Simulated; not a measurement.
Si3N4: estimating a transition pressure

Computed with DFT PBE, scalar-relativistic, plane waves, PAW. All cells share a 420 eV cutoff and Γ-centred k meshes spaced at most about 0.3 Å⁻¹ (2π included). No spin polarisation.

All energies are static (0 K, no zero-point motion). All cells are relaxed at this level.

```
form       space group         conventional cell  V (Å³/atom)  E over A (meV/atom)
   A  P6_3/m (No. 176)  a = 7.664 Å, c = 2.927 Å        10.63                    0
   B   Fd-3m (No. 227)               a = 7.789 Å         8.44                  144
```

Task: Estimate the pressure at which B overtakes A in enthalpy, neglecting compression.

Result: With H = E + PV and fixed volumes, the enthalpies cross at P = ΔE/(V_A − V) for a denser form of volume V). For B: 0.144 eV / 2.19 Å³ = 0.0658 eV/Å³ = 11 GPa. (1 eV/Å³ = 160.2 GPa.) The more open form is usually the softer one, so ΔV shrinks under load and the true crossing tends to lie higher; dense phases that weren't computed may step in before it.

Origin: A, reached from a measured cell (COD); B, reached from a cell from COD that may be a prediction, among other starts.
